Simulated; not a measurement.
# BiTe3 under changes of volume

One of the cells (33.453 Å³/atom); the others are scaled copies at fixed shape and fractional positions:

```xyz
4
Lattice="2.1584 1.2462 8.2915 -2.1584 1.2462 8.2915 0.0000 -2.4923 8.2915" Properties=species:S:1:pos:R:3 pbc="T T T"
Bi    0.0000    0.0000   15.1097
Te    0.0000    0.0000    4.8461
Te    0.0000    0.0000    0.5652
Te    0.0000    0.0000   19.3157
```

The cell comes from a database or a generator and needn't be the stable form of this composition.

| Property | Result |
| --- | --- |
| Program | unnamed code |
| Functional | PBEsol |
| Potentials or basis | all-electron LAPW, scalar-relativistic |
| Cutoff | 186 eV (chosen from the basis error) |
| Basis error allowed | 0.001 eV/atom |
| k mesh | 7 × 7 × 7 |
| Occupations | fermi-dirac, width 0.05 eV |
| Spin | no spin polarisation |

```csv
volume (Å³/atom),energy over the lowest point (meV/atom),pressure (GPa),largest force (eV/Å)
31.445,0.00,0.5,0.071
32.114,0.25,-0.6,0.035
32.783,5.00,-1.6,0.051
33.453,13.74,-2.5,0.081
34.122,26.02,-3.3,0.108
34.791,41.43,-4.0,0.134
35.460,?,?,?
```

What does the run at 35.460 Å³/atom give?

Energy over the lowest point 59.62 meV/atom; pressure -4.6 GPa; largest force 0.158 eV/Å.

Worked out: A Birch-Murnaghan fit of order 3 (a polynomial in V^(-2/3)) to the other rows has its minimum at 31.74 Å³/atom with B0 = V·E''(V) = 55 GPa and B' = 4.7 at fixed shape and positions, which overstates the stiffness. It gives 59.63 meV/atom at 35.460 Å³/atom, against the run's 59.62, and -dE/dV = -4.7 GPa, against -4.6.

Energies are extrapolated to zero smearing.

Timing: 7 timed runs behind this (PBEsol single point; inputs of 4 atoms) took 62 to 68 s of wall time each (median 67 s), on 2 threads of Arm Neoverse V1. Launch command: `dft run input.yaml --threads 2 --pin off --max-ram 8192MiB --backend cpu --events-out ev --progress --plain --runs-dir out`. The hosts were shared, so the times are rough. The program was a development build.
